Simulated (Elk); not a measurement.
BP under changes of volume

One of the cells (11.682 Å³/atom); the others are scaled copies at fixed shape and fractional positions:

```xyz
2
Lattice="0.0000 2.2690 2.2690 2.2690 0.0000 2.2690 2.2690 2.2690 0.0000" Properties=species:S:1:pos:R:3 pbc="T T T"
P     3.4035    3.4035    3.4035
B     0.0000    0.0000    0.0000
```

```yaml
Program: Elk 11.2.3 (patched build)
Functional: LDA
Potentials_or_basis: APW+lo converged
rgkmax: 10
k_mesh: 10 × 10 × 10
Occupations: fermi-dirac, width 0.05 eV
Spin: no spin polarisation
```

```tsv
volume (Å³/atom)	energy over the lowest point (meV/atom)	gap on the mesh (eV)
10.981	5.33	1.12
11.214	0.00	1.14
11.448	0.20	1.17
11.682	5.43	1.19
11.915	?	?
12.149	29.08	1.23
12.383	46.70	1.25
```

Question: What does the run at 11.915 Å³/atom give?

Answer: Energy over the lowest point 15.20 meV/atom; gap on the mesh 1.21 eV.

Worked out: A Birch-Murnaghan fit of order 3 (a polynomial in V^(-2/3)) to the other rows has its minimum at 11.32 Å³/atom with B0 = V·E''(V) = 176 GPa and B' = 3.9. It gives 15.18 meV/atom at 11.915 Å³/atom, against the run's 15.20. A straight line through the other rows of the gap, of slope 1.09 eV per unit of ln V, gives 1.21 eV, against the run's 1.21.

Energies are extrapolated to zero smearing.

Caveats: some core charge leaks from the spheres.

A mesh can miss the band edges.

Timing: 7 timed runs behind this (LDA equation of state; inputs of 2 atoms) needed 54 to 67 s of wall time each (median 60 s), on 4 threads of Intel Xeon 6975P-C (Granite Rapids). Launch command: `OMP_NUM_THREADS=4 elk`. The hosts were shared, so the times are rough.
